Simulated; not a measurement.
# CdO (Monteponite) (I4/mmm): further runs

Runs on CdO (Monteponite). Level: PBE. Tasks: single point.

Everything below comes from runs of the program. Logs are shortened: lines on timing, memory, paths and dates and some standing lists are left out, and cuts for length are marked.

**1. The cell of the first run**

The structure is tetragonal, space group I4/mmm (No. 139). The conventional cell has a = 3.323 Å, b = 3.323 Å, c = 4.511 Å, α = 90.00°, β = 90.00°, γ = 90.00°. Around Cd (site symmetry 4/mmm) lie 6 O at 2.26 to 2.35 Å. O (site symmetry 4/mmm) has 6 Cd at 2.26 to 2.35 Å as nearest neighbours.

**2. Single point, PBE (strained by -4 %)**

Input file input.yaml:

```yaml
crystal:
  lattice:
    - [0.0, 2.3495, 2.25552]
    - [2.3495, 0.0, 2.25552]
    - [2.3495, 2.3495, 0.0]
  atoms:
    - { symbol: Cd, position: [0.0, 0.0, 0.0] }
    - { symbol: O, position: [0.5, 0.5, 0.5] }
hamiltonian:
  xc: pbe
  pseudopotentials: { kind: paw }
kpoints:
  mp_grid: { grid: [10, 10, 10] }
scf:
  occupations: { method: fermi_dirac, width: 0.05 }
output:
  forces: true
  stress: true
  eigenvalues: true
  write_density: true
  write_potential: true
  elf: true
  volumetric_format: npy
```

Potentials or basis: built-in PAW.

Launch:

```bash
$ dft run input.yaml --threads 2 --pin off --max-ram 5632MiB --backend cpu --events-out ev --progress --plain --runs-dir out
```

What it wrote:

```text
Warning: RAYON_NUM_THREADS=2 ignored (pool sized by the plan → 2); use --threads N
Engine: dft, x86_64-unknown-linux-gnu
Pseudopotentials: kind: paw
Pseudopotential: Cd, paw, valence charge 20, recommended cutoff 420 eV (normal), Cd.paw
Pseudopotential: O, paw, valence charge 6, recommended cutoff 420 eV (normal), O.paw
Functional definition: PBE
  parameter kappa = 0.804
  parameter beta = 0.06672455060314922
  exchange = pbe_x(kappa = kappa, mu = beta*pi^2/3)
  correlation = pbe_c(beta = beta)
Crystal: 2 atoms, lattice volume = 24.902 Å³
Basis set: ecut = 420 eV, 515 PW (Γ), exchange–correlation on 48×48×48 points (8 copies of the dense FFT grid, shifted against one another)
Bands: 17, of which v1, the nominal top of the filled ones, is band 13 counted from 1 (12 counted from 0)
Symmetry: 16 space group operations
Space group: I4/mmm (ITA 139), of the structure as read, at distance tolerance 2.9e-5 Å
k-points: 102 of 1000
Non-local potential: Cd, projectors of the file, l = 0: 3, l = 1: 2, l = 2: 2, l = 3: 1
Non-local potential: O, projectors of the file, l = 0: 2, l = 1: 2, l = 2: 1
PAW form: soft (Blöchl's): semilocal exchange-correlation on the pseudo side does not see the compensation charge
PAW one-centre angular grid: Cd, 590 points (default); XC on 64 Gauss nodes
PAW one-centre angular grid: O, 110 points (default); XC on 64 Gauss nodes
Initial density: superposition of atomic densities (neutral atoms: chi_scale 0, normalization atom), corrected by the library's trained network
Initial wavefunctions: pseudopotential atomic-orbital guess
Functional: x = pbe(κ = 0.804, μ = 0.2195149727645171), c = pbe(β = 0.06672455060314922)
SCF iter   1: F=—  HF=-8821.345588 eV  |F-HF|=—  |Δ(HF+E_count)|=         —  Δρ=1.53e-3  dr2=2.98e-4  ethr=1.77e-3  ⟨swp⟩=5.1  Hψ=7815  notcnv=0
preconditioner: auto → none  [insulator: Δε(μ)=0.565 eV  Ē_g=15.783 eV  σ=0.050 eV  W_gap=0.89  n_scr=12 (ndim 8)  ℏωp=31.6 eV  f_vac=0.000  D(μ)=0.04/eV (n_scr^D=0)  ε∞_Penn≈5.0]
SCF iter   2: F=—  HF=-8821.345916 eV  |F-HF|=—  |Δ(HF+E_count)|=   3.28e-4  Δρ=5.31e-4  dr2=2.83e-5  ethr=1.15e-6  ⟨swp⟩=2.2  Hψ=3405  notcnv=0
SCF iter   3: F=—  HF=-8821.345957 eV  |F-HF|=—  |Δ(HF+E_count)|=   4.08e-5  Δρ=1.81e-4  dr2=3.03e-6  ethr=1.09e-7  ⟨swp⟩=2.9  Hψ=2854  notcnv=0
SCF iter   4: F=—  HF=-8821.345960 eV  |F-HF|=—  |Δ(HF+E_count)|=   3.43e-6  Δρ=3.88e-5  dr2=1.26e-7  ethr=1.17e-8  ⟨swp⟩=2.0  Hψ=2551  notcnv=0
iter 5 did not close the SCF: its close was put off for the readings that it lacked (scf_convergence_deferred on its scf_iter line)
SCF iter   5: F=-8821.345961 eV  HF=-8821.345961 eV  |F-HF|=1.11e-9  |Δ(HF+E_count)|=   2.99e-7  Δρ=5.93e-6  dr2=4.09e-9  ethr=4.83e-10  ⟨swp⟩=2.0  Hψ=2653  notcnv=0
SCF iter   6: F=-8821.345961 eV  HF=-8821.345961 eV  |F-HF|=3.09e-11  |Δ(HF+E_count)|=  6.82e-10  Δρ=5.09e-7  dr2=3.13e-11  ethr=1.57e-11  ⟨swp⟩=4.0  Hψ=7779  notcnv=0
SCF 1 converged in 6 iterations: F = -8821.345961 eV  dr2 = 3.13e-11
SCF converged after 6 iterations
Free energy (F): -8821.345961 eV
Harris-Foulkes:  -8821.345961 eV  (|F-HF|=3.09e-11)
Internal energy: -8821.345514 eV  (E = F + TS)
E sigma→0 (E₀):  -8821.345737 eV
Entropy (-TS):   -0.000447 eV (-0.223 meV/atom)
Fermi energy:    13.763970 eV
--- Per-component energies (eV) ---
  E_band       = -332.460300
  E_kinetic    = 681.685596
  E_local      = -2963.299598  (includes V_loc(G=0)·N_el)
  E_nonlocal   = 84.062303
  E_hartree    = 1380.218662
  E_xc         = -250.874828
  E_vxc        = -316.358126  (∫ρ·V_xc dr)
  E_paw        = -4243.305337  (= ΣΔE_a)
  E_vpaw       = -578.990097  (= ΣTr[D̂ρ^β])
  E_aug_tail   = 0.002420  (compensation charges beyond the density's cutoff)
  E_ewald      = -3509.834733
  E_smearing   = -0.000447  (= −TS)
  E_closure    = 0.000000  (closes the sum)
  Σ components = -8821.345961   (vs F -8821.345961, Δ=0.00e0)
--- Forces (eV/Å), atoms counted from 1 ---
  atom   1  Cd    -0.00000000     0.00000000    -0.00000000
  atom   2  O      0.00000000     0.00000000     0.00000000
  max |Σ_I F_I| component: 1.14e-29 eV/Å
--- Stress (GPa, compression-positive) ---
       11.332369       0.000000       0.000000
        0.000000      11.332369      -0.000000
        0.000000       0.000000      17.690606
  P = ⅓ Tr σ = 13.4518 GPa (134.518 kbar)
--- Band table (eV; the first three rows and the last of 102) ---
  k-point 0: bands = ["-86.8981", "-48.0009", "-48.0009", "-47.9740", "-4.1491", "6.7182", "6.7182", "6.8165", "7.0341", "7.1273", "11.8792", "12.0643", "12.0643", "13.2309", "28.0884", "30.8687", "30.8860"]
  k-point 1: bands = ["-86.8980", "-48.0022", "-48.0013", "-47.9749", "-4.0731", "6.6874", "6.7310", "6.8169", "6.9735", "7.0303", "11.1548", "12.1363", "12.2075", "14.2202", "27.1285", "29.8436", "29.9646"]
  k-point 2: bands = ["-86.8977", "-48.0058", "-48.0022", "-47.9770", "-3.8671", "6.5138", "6.5925", "6.6493", "7.0119", "7.0140", "10.2408", "12.5635", "12.5795", "15.6265", "24.9636", "28.1433", "28.8512"]
  k-point 101: bands = ["-86.8962", "-48.0102", "-48.0102", "-47.9941", "-3.4247", "6.2512", "7.3798", "7.5234", "7.5234", "7.9575", "8.9392", "10.9447", "10.9447", "17.7035", "22.4847", "24.5979", "26.9189"]
```

Wall time 2.2 s (2 threads of AMD EPYC 7R32 (Zen 2), shared host); peak memory 0.39 GiB.

Results:

| Item | Value |
| --- | --- |
| Free energy | -8821.3460 eV |
| Pressure | 13.5 GPa |
| Band gap on the k mesh | none (metal or under the smearing width) |

Stress tensor (GPa, compression positive):
```
11.33  0.00  0.00
 0.00 11.33  0.00
 0.00  0.00 17.69
```

Caveat: the pressure holds a Pulay correction of +0.5 GPa for the finite cutoff.

**3. Single point, PBE (strained by -2 %)**

input.yaml, as its differences from that of step 2:

```diff
@@ -2,4 +2,4 @@
   lattice:
-    - [0.0, 2.3495, 2.25552]
-    - [2.3495, 0.0, 2.25552]
+    - [0.0, 2.3495, 2.30251]
+    - [2.3495, 0.0, 2.30251]
     - [2.3495, 2.3495, 0.0]
@@ -19,5 +19 @@
   eigenvalues: true
-  write_density: true
-  write_potential: true
-  elf: true
-  volumetric_format: npy
```

Potentials or basis: built-in PAW.

Launch:

```bash
$ dft run input.yaml --threads 2 --pin off --max-ram 5632MiB --backend cpu --events-out ev --progress --plain --runs-dir out
```

What it wrote:

```text
Warning: RAYON_NUM_THREADS=2 ignored (pool sized by the plan → 2); use --threads N
[... 9 set-up lines as earlier in the session ...]
Crystal: 2 atoms, lattice volume = 25.420 Å³
Basis set: ecut = 420 eV, 531 PW (Γ), exchange–correlation on 48×48×48 points (8 copies of the dense FFT grid, shifted against one another)
Bands: 17, of which v1, the nominal top of the filled ones, is band 13 counted from 1 (12 counted from 0)
[... 2 set-up lines as earlier in the session ...]
k-points: 102 of 1000
[... 8 set-up lines as earlier in the session ...]
SCF iter   1: F=—  HF=-8821.391975 eV  |F-HF|=—  |Δ(HF+E_count)|=         —  Δρ=1.24e-3  dr2=2.07e-4  ethr=1.77e-3  ⟨swp⟩=5.2  Hψ=7803  notcnv=0
preconditioner: auto → none  [insulator: Δε(μ)=0.588 eV  Ē_g=15.610 eV  σ=0.050 eV  W_gap=0.92  n_scr=14 (ndim 8)  ℏωp=31.2 eV  f_vac=0.000  D(μ)=0.04/eV (n_scr^D=0)  ε∞_Penn≈5.0]
SCF iter   2: F=—  HF=-8821.392330 eV  |F-HF|=—  |Δ(HF+E_count)|=   3.55e-4  Δρ=4.22e-4  dr2=1.63e-5  ethr=7.97e-7  ⟨swp⟩=2.3  Hψ=3477  notcnv=0
SCF iter   3: F=—  HF=-8821.392377 eV  |F-HF|=—  |Δ(HF+E_count)|=   4.72e-5  Δρ=1.74e-4  dr2=2.49e-6  ethr=6.25e-8  ⟨swp⟩=2.1  Hψ=2565  notcnv=0
iter 4 did not close the SCF: its close was put off for the readings that it lacked (scf_convergence_deferred on its scf_iter line)
SCF iter   4: F=-8821.392384 eV  HF=-8821.392383 eV  |F-HF|=1.83e-7  |Δ(HF+E_count)|=   6.40e-6  Δρ=2.92e-5  dr2=7.37e-8  ethr=9.56e-9  ⟨swp⟩=2.0  Hψ=2653  notcnv=0
iter 5 did not close the SCF: its close was put off for the readings that it lacked (scf_convergence_deferred on its scf_iter line)
SCF iter   5: F=-8821.392384 eV  HF=-8821.392384 eV  |F-HF|=3.57e-10  |Δ(HF+E_count)|=   2.03e-7  Δρ=4.08e-6  dr2=2.04e-9  ethr=2.84e-10  ⟨swp⟩=2.0  Hψ=2653  notcnv=0
SCF iter   6: F=-8821.392384 eV  HF=-8821.392384 eV  |F-HF|=1.82e-11  |Δ(HF+E_count)|=   1.22e-9  Δρ=4.32e-7  dr2=2.96e-11  ethr=7.85e-12  ⟨swp⟩=1.0  Hψ=4807  notcnv=0
SCF 1 converged in 6 iterations: F = -8821.392384 eV  dr2 = 2.96e-11
SCF converged after 6 iterations
Free energy (F): -8821.392384 eV
Harris-Foulkes:  -8821.392384 eV  (|F-HF|=1.82e-11)
Internal energy: -8821.391888 eV  (E = F + TS)
E sigma→0 (E₀):  -8821.392136 eV
Entropy (-TS):   -0.000496 eV (-0.248 meV/atom)
Fermi energy:    13.289065 eV
--- Per-component energies (eV) ---
  E_band       = -342.325502
  E_kinetic    = 680.858874
  E_local      = -2999.120535  (includes V_loc(G=0)·N_el)
  E_nonlocal   = 83.967743
  E_hartree    = 1393.427070
  E_xc         = -250.608463
  E_vxc        = -315.985816  (∫ρ·V_xc dr)
  E_paw        = -4243.212988  (= ΣΔE_a)
  E_vpaw       = -578.902201  (= ΣTr[D̂ρ^β])
  E_aug_tail   = 0.002403  (compensation charges beyond the density's cutoff)
  E_ewald      = -3486.705990
  E_smearing   = -0.000496  (= −TS)
  E_closure    = 0.000000  (closes the sum)
  Σ components = -8821.392384   (vs F -8821.392384, Δ=0.00e0)
--- Forces (eV/Å), atoms counted from 1 ---
  atom   1  Cd    -0.00000000     0.00000000     0.00000000
  atom   2  O      0.00000000    -0.00000000     0.00000000
  max |Σ_I F_I| component: 1.10e-29 eV/Å
--- Stress (GPa, compression-positive) ---
        8.556093       0.000000       0.000000
        0.000000       8.556093       0.000000
        0.000000       0.000000      11.244926
  P = ⅓ Tr σ = 9.4524 GPa (94.524 kbar)
--- Band table (eV; the first three rows and the last of 102) ---
  k-point 0: bands = ["-87.3107", "-48.4075", "-48.4075", "-48.3939", "-4.4074", "6.3510", "6.3510", "6.3978", "6.6614", "6.7070", "11.6034", "11.6934", "11.6934", "12.7436", "27.6388", "30.2897", "30.2931"]
  k-point 1: bands = ["-87.3105", "-48.4088", "-48.4078", "-48.3947", "-4.3351", "6.3176", "6.3660", "6.4044", "6.5969", "6.6255", "10.8075", "11.7967", "11.8349", "13.7482", "26.6428", "29.3482", "29.4333"]
  k-point 2: bands = ["-87.3103", "-48.4124", "-48.4086", "-48.3963", "-4.1395", "6.1529", "6.2392", "6.2676", "6.6176", "6.6184", "9.8924", "12.1886", "12.1938", "15.1379", "24.4608", "27.7263", "28.0743"]
  k-point 101: bands = ["-87.3091", "-48.4154", "-48.4154", "-48.4117", "-3.7241", "5.8886", "6.9650", "7.0976", "7.0976", "7.4644", "8.6521", "10.6576", "10.6576", "17.1446", "21.8405", "24.2593", "26.4463"]
```

Run time: 1 s. Hardware: 2 threads of AMD EPYC 7R32 (Zen 2), shared host; peak memory 0.38 GiB.

What came out:

```
Free energy            : -8821.3924 eV
Pressure               : 9.5 GPa
Band gap on the k mesh : none (metal or under the smearing width)
```

Caveat: the pressure holds a Pulay correction of +0.5 GPa for the finite cutoff.

**4. Single point, PBE (strained by +4 %)**

input.yaml, as its differences from that of step 3:

```diff
@@ -2,4 +2,4 @@
   lattice:
-    - [0.0, 2.3495, 2.30251]
-    - [2.3495, 0.0, 2.30251]
+    - [0.0, 2.3495, 2.44348]
+    - [2.3495, 0.0, 2.44348]
     - [2.3495, 2.3495, 0.0]
```

Launch:

```bash
$ dft run input.yaml --threads 2 --pin off --max-ram 5632MiB --backend cpu --events-out ev --progress --plain --runs-dir out
```

Run time: 2.2 s. Hardware: 2 threads of AMD EPYC 7R32 (Zen 2), shared host; peak memory 0.36 GiB.

It converged, with:

```
Free energy            : -8821.4339 eV
Pressure               : 0.9 GPa
Band gap on the k mesh : none (metal or under the smearing width)
```

Stress tensor (GPa, compression positive):
```
 1.95  0.00  0.00
 0.00  1.95  0.00
 0.00  0.00 -1.28
```

Levels at points of the mesh, in eV from the Fermi level:
| k point | band 9 | band 10 | band 11 | band 12 | band 13 | band 14 | band 15 | band 16 | band 17 |
| --- | --- | --- | --- | --- | --- | --- | --- | --- | --- |
| (0.00, 0.00, 0.00) | -6.63 | -6.54 | -1.50 | -1.50 | -1.34 | -0.70 | 14.28 | 16.54 | 16.56 |
| (0.00, 0.00, -0.50) | -6.39 | -6.33 | -3.93 | -0.33 | -0.13 | 4.19 | 6.84 | 11.13 | 11.83 |
| (0.00, -0.50, -0.50) | -6.19 | -5.93 | -4.27 | -2.53 | -2.25 | 3.56 | 8.26 | 10.73 | 12.37 |
| (-0.50, -0.50, 0.00) | -6.25 | -6.02 | -4.28 | -2.32 | -2.32 | 3.47 | 7.87 | 11.18 | 13.02 |

Caveat: the pressure holds a Pulay correction of +0.5 GPa for the finite cutoff.

**5. Overview**

```tsv
cell	gap on the mesh (eV)	pressure (GPa)
strained by -4 %	none	13.5
strained by -2 %	none	9.5
strained by +4 %	none	0.9
```

Alike in all rows: task single point; level PBE; potentials or basis built-in PAW; no spin polarisation; k mesh 10 × 10 × 10; cutoff (eV) 420; smearing fermi-dirac 0.05 eV.

Total energies depend on the potentials used, so only differences within one code and one set of settings carry meaning.
